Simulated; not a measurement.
Wanted: the native input for a run.

```
Task                : band structure
Functional          : LDA
Potentials or basis : all-electron LAPW, scalar-relativistic
Cutoff              : 374 eV (chosen from the basis error)
Basis error allowed : 0.002 eV/atom
k mesh              : 6 × 6 × 6
Occupations         : fermi-dirac, width 0.05 eV
Spin                : no spin polarisation
```

The system is ZnSnO3.

```
CELL_PARAMETERS angstrom
2.67545 1.54467 4.74148
-2.67545 1.54467 4.74148
0.00000 -3.08934 4.74148
ATOMIC_POSITIONS crystal
Sn 0.50184 0.50184 0.50184
Sn 0.00184 0.00184 0.00184
Zn 0.78407 0.78407 0.78407
Zn 0.28407 0.28407 0.28407
O 0.39277 0.10711 0.71281
O 0.71281 0.39277 0.10711
O 0.10711 0.71281 0.39277
O 0.21281 0.60711 0.89277
O 0.60711 0.89277 0.21281
O 0.89277 0.21281 0.60711
```

The cell comes from a database or a generator and needn't be the stable form of this composition.

One way to write it, as run:

input.yaml

```yaml
crystal:
  lattice:
    - [2.6754450381, 1.5446689129, 4.7414820938]
    - [-2.6754450381, 1.5446689129, 4.7414820938]
    - [0.0, -3.0893378259, 4.7414820938]
  atoms:
    - { symbol: Sn, position: [0.501844, 0.501844, 0.501844] }
    - { symbol: Sn, position: [0.001844, 0.001844, 0.001844] }
    - { symbol: Zn, position: [0.784072, 0.784072, 0.784072] }
    - { symbol: Zn, position: [0.284072, 0.284072, 0.284072] }
    - { symbol: O, position: [0.392769, 0.107106, 0.712808] }
    - { symbol: O, position: [0.712808, 0.392769, 0.107106] }
    - { symbol: O, position: [0.107106, 0.712808, 0.392769] }
    - { symbol: O, position: [0.212808, 0.607106, 0.892769] }
    - { symbol: O, position: [0.607106, 0.892769, 0.212808] }
    - { symbol: O, position: [0.892769, 0.212808, 0.607106] }
kpoints:
  mp_grid: { grid: [6, 6, 6] }
  band_path:
    path:
      - [0.0, 0.0, 0.0]
      - [0.5, 0.0, 0.0]
      - [0.5, 0.2374207199, -0.2374207199]
    npoints: 6
scf:
  occupations: { method: fermi_dirac, width: 0.05 }
hamiltonian:
  xc: lda
  pseudopotentials: { kind: all_electron, lapw: { basis_error: 0.002 } }
output:
  forces: true
  stress: true
  eigenvalues: true
```

Potentials or basis: all-electron LAPW, scalar-relativistic.

Command:

```console
$ dft run input.yaml --threads 8 --pin off --max-ram 24576MiB --backend cpu --events-out ev --progress --plain --runs-dir out
```

Results of the run:

```yaml
Pressure: -12.4 GPa
Largest_force: 0.098 eV/Å
Band_gap_on_the_k_mesh: 0.99 eV, direct
Band_gap_along_the_path: 0.99 eV, direct
```

Caveat: spin-orbit coupling is left out, which moves the levels of the heavy elements.

Wall time 31 s on 8 threads of Intel(R) Xeon(R) Platinum 8488C (Sapphire Rapids), with other jobs on the host, peak memory 1.8 GiB.
